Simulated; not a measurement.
A run of the program:

File input.yaml:

```yaml
crystal:
  lattice:
    - [0.0, 2.78647945, 2.78647945]
    - [2.78647945, 0.0, 2.78647945]
    - [2.78647945, 2.78647945, 0.0]
  atoms:
    - { symbol: La, position: [0.0, 0.0, 0.0] }
    - { symbol: H, position: [0.25, 0.25, 0.25] }
    - { symbol: H, position: [0.75, 0.75, 0.75] }
    - { symbol: H, position: [0.5, 0.5, 0.5] }
hamiltonian:
  xc: pbe
  pseudopotentials: { kind: paw }
  dispersion: d3bjatm
kpoints:
  mp_grid: { grid: [8, 8, 8] }
scf:
  occupations: { method: fermi_dirac, width: 0.05 }
output:
  forces: true
  stress: true
  eigenvalues: true
relax:
  f_tol: 0.01
  max_steps: 40
  cell: { stress_tol: 0.05 }
```

Potentials or basis: built-in PAW.

Command:

```console
$ dft run input.yaml --threads 2 --pin off --max-ram 5632MiB --backend cpu --events-out ev --progress --plain --runs-dir out
```

Hardware: 2 threads of Arm Neoverse V1, with other jobs on the host.

Problem. How long does it take, and how much memory?

Solution. It took 5.5 s on 2 threads of Arm Neoverse V1 (shared host), peak memory 0.31 GiB. Counts: scf iterations 27, plane waves 869, k points 29, bands 11, ion steps 5.
